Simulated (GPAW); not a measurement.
Crystal: Sb.

```
Sb
1.0
     4.50666    0.00000    0.00000
     2.44723    3.78432    0.00000
     2.44723    1.33179    3.54223
Sb
2
Direct
  0.76651 0.76651 0.76651
  0.23349 0.23349 0.23349
```

```yaml
Program: GPAW 26.7.0
Task: relaxation of cell and atoms
Functional: RPBE
Dispersion: D3(BJ)
Potentials_or_basis: the program's PAW data sets (release 1.2.1) made for this functional
Cutoff: 600 eV
Basis: pw
k_mesh: 5 × 5 × 5
Occupations: fermi-dirac, width 0.05 eV
Spin: no spin polarisation
```

At the start: pressure -12.5 GPa; volume 30.21 Å³/atom.

Question: How do energy, volume and symmetry change on relaxing?

Answer: Over 14 steps the energy falls by 425.0 meV/atom and the volume is 22.88 Å³/atom (-24.3 %); space group R-3m (No. 166, to 0.05 Å).

The path:
```
step  energy change (eV)  largest force (eV/Å)  pressure (GPa)  volume (Å³)
   1              0.0000                0.1344          -12.48        60.41
   2             -0.2163                0.4475          -10.62        57.44
   3             -0.5575                1.9161            7.85        45.09
   4             -0.6521                1.2407           -0.04        48.07
   5             -0.7022                0.9455           -0.61        47.83
   6             -0.8006                0.2565            0.43        46.04
   7             -0.8088                0.0033            0.56        45.86
   8             -0.8143                0.0370           -0.03        46.15
   9             -0.8262                0.1479           -3.16        47.36
  10             -0.8351                0.1311           -1.61        46.69
  11             -0.8442                0.0865           -0.31        46.07
  12             -0.8498                0.0111            0.35        45.64
  13             -0.8499                0.0037            0.07        45.72
  14             -0.8500                0.0014            0.00        45.75
```

Final structure:
```cif
data_structure
_symmetry_space_group_name_H-M 'P 1'
_symmetry_Int_Tables_number 1
_cell_length_a 4.1893
_cell_length_b 4.1893
_cell_length_c 4.1893
_cell_angle_alpha 54.846
_cell_angle_beta 54.846
_cell_angle_gamma 54.846
_cell_volume 45.75
loop_
_atom_site_label
_atom_site_type_symbol
_atom_site_fract_x
_atom_site_fract_y
_atom_site_fract_z
_atom_site_occupancy
Sb1 Sb 0.75002 0.75002 0.75002 1
Sb2 Sb 0.24998 0.24998 0.24998 1
```

Caveat: the real-space grid changes only in steps as the cell moves; the volume moved by over 15 % at a fixed basis, so the end points are rough; the volume moved by -24 % from the deposited cell, more than functionals usually miss; pairwise dispersion overbinds metals, which lowers pressure and volume.

A run of the RPBE+D3(BJ) cell relaxation behind this (2 atoms in its input) took 3.4 min (wall time) on one thread of Arm Neoverse V1. The host was shared with other jobs, which can slow a run.
